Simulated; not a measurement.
## From the elastic tensor of TaRu to moduli and sound speeds

Computed with DFT PBEsol, scalar-relativistic, plane waves, PAW. Settings: 420 eV plane-wave cutoff, Γ-centred 14×14×12 mesh, Fermi-Dirac smearing of 0.15 eV. No spin polarisation.

Symmetry: P4/mmm, No. 123, tetragonal system. The conventional cell has a = 3.028 Å, b = 3.028 Å, c = 3.382 Å, α = 90.00°, β = 90.00°, γ = 90.00°. Ta (site symmetry 4/mmm) has 8 Ru at 2.73 Å and 4 Ta at 3.03 Å as nearest neighbours. Around Ru (site symmetry 4/mmm) lie 8 Ta at 2.73 Å and 4 Ru at 3.03 Å.

In a metal, frequencies and elastic constants depend on the k mesh and the smearing, soft modes and shear constants most. Spin–orbit coupling is left out, which can shift energies with elements as heavy as these.

Relaxed-ion constants (GPa, on the Cartesian axes of the calculation):
```
398.1 198.1 222.9   0.0   0.0   0.0
198.1 398.1 222.9   0.0   0.0   0.0
222.9 222.9 365.0   0.0   0.0   0.0
  0.0   0.0   0.0  76.3   0.0   0.0
  0.0   0.0   0.0   0.0  76.3   0.0
  0.0   0.0   0.0   0.0   0.0  72.5
```

Density 15.103 g/cm³; 2 atoms in 31.01 Å³.

The values that follow are for a polycrystal of randomly turned grains, by Hill's mean where one number stands.

With S = C⁻¹: B_V = (C11+C22+C33+2(C12+C13+C23))/9, G_V = (C11+C22+C33−C12−C13−C23+3(C44+C55+C66))/15, 1/B_R = S11+S22+S33+2(S12+S13+S23), 15/G_R = 4(S11+S22+S33−S12−S13−S23)+3(S44+S55+S66); Hill is their mean. Then v_l = √((B+4G/3)/ρ), v_t = √(G/ρ), v_m = [(2/v_t³+1/v_l³)/3]^(−1/3) and Θ = (ħ/k_B)·v_m·(6π²n/V)^(1/3) for n atoms in the volume V; E = 9BG/(3B+G), ν = (3B−2G)/(2(3B+G)) and A^U = 5G_V/G_R + B_V/B_R − 6.

```json
{
  "Bulk modulus, Voigt / Reuss / Hill": "272.1 / 272.1 / 272.1 GPa",
  "Shear modulus, Voigt / Reuss / Hill": "79.5 / 78.4 / 78.9 GPa",
  "Young's modulus": "216 GPa",
  "Poisson ratio": "0.368",
  "Pugh ratio B/G": "3.45 (over 1.75, the rule of thumb for ductile)",
  "Universal anisotropy index": "0.07",
  "Longitudinal and transverse sound speeds": "4998 and 2286 m/s",
  "Debye temperature from the mean sound speed": "308 K"
}
```

Cost: 1 run of about 1.2 core-minutes, on AMD EPYC 9R45 (Zen 5) (shared hosts).

TaRu strongly resists compression but yields much more readily to shear. The stiffness against volume change fits a roughly half-filled d band, in which mainly bonding states are occupied. C12 and C13 far exceed C66 and C44, which suggests that the cohesion depends more on volume and band filling than on rigid, directional bonds.

The tetragonal distortion leaves surprisingly little elastic anisotropy. C33 lies below C11, as expected along the elongated axis, but the larger C13 compensates, so hydrostatic pressure shortens both axes almost equally. This explains why the Voigt and Reuss bulk moduli coincide.

The constants satisfy the elastic stability conditions for the tetragonal cell, so no small homogeneous strain lowers its energy. That does not make it the ground state: near-equiatomic TaRu is known to transform martensitically from a cubic parent to a tetragonal phase and, on further cooling, to a monoclinic one. The last step could involve atomic shuffles at finite wavevector, which elastic constants cannot detect. The high Pugh ratio is compatible with ductility but says nothing about grain-boundary fracture.
